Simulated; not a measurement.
ZrSnTe:

```xyz
6
Lattice="4.0971 0.0000 0.0000 0.0000 4.0971 0.0000 0.0000 0.0000 8.7858" Properties=species:S:1:pos:R:3 pbc="T T T"
Te    0.0000    2.0485    3.3438
Te    2.0485    0.0000    5.4421
Sn    2.0485    2.0485    0.0000
Sn    0.0000    0.0000    0.0000
Zr    0.0000    2.0485    6.4702
Zr    2.0485    0.0000    2.3156
```

The cell comes from a database or a generator and needn't be the stable form of this composition.

| Item | Value |
| --- | --- |
| Program | unnamed code |
| Task | single point |
| Functional | PBEsol |
| Potentials or basis | built-in PAW |
| Cutoff | 420 eV (not typed: the program's choice for these potentials) |
| k mesh | 7 × 7 × 3 |
| Occupations | fermi-dirac, width 0.05 eV |
| Spin | no spin polarisation |

On this cell: pressure -3.3 GPa; largest force 0.050 eV/Å; band gap on the k mesh 0.08 eV, indirect (least direct gap 0.40 eV).

The same run follows on a disturbed copy (atoms moved at random, drawn with an rms of 0.05 Å):

```
Te Sn Zr
1.0
     4.09708    0.00000    0.00000
     0.00000    4.09708    0.00000
     0.00000    0.00000    8.78584
Te Sn Zr
2 2 2
Direct
  0.01265 0.49312 0.38018
  0.50386 0.00055 0.62183
  0.50044 0.50355 0.99915
  0.01160 0.00437 0.00256
  0.98965 0.49528 0.73161
  0.49753 0.01294 0.26907
```

Q: What changes?

A: The energy moves by +10.7 meV/atom; pressure -3.1 GPa; largest force 0.632 eV/Å; band gap on the k mesh none (metal or under the smearing width).

Forces in eV/Å, atoms in the order of the input:
```
Te  -0.288  0.323  0.187
Te  -0.128 -0.109 -0.225
Sn   0.198  0.088  0.036
Sn  -0.390 -0.090 -0.086
Zr   0.292  0.141  0.506
Zr   0.316 -0.354 -0.417
```

Stress tensor (GPa, compression positive):
```
-2.86 -0.10  0.00
-0.10 -2.96 -0.12
 0.00 -0.12 -3.53
```

Caveats: the PAW data sets come from PBE, with cores solved anew for the run's functional, which leaves a small shift of forces and pressure; odd divisions of the mesh miss points on the zone boundary, where band edges often lie, so the gap on the mesh can be too wide (some runs); spin-orbit coupling is left out, which moves the levels of the heavy elements (some runs).

Of two timed runs behind this (PBEsol single point; inputs of 6 atoms), the shorter took 9.6 s of wall time and the longer 37 s, on one thread of Intel Xeon at 2.3 GHz. Launch command: `dft run input.yaml --threads 1 --pin off --max-ram 3584MiB --backend cpu --events-out ev --progress --plain --runs-dir out`. The hosts were shared, and the program was a development build.
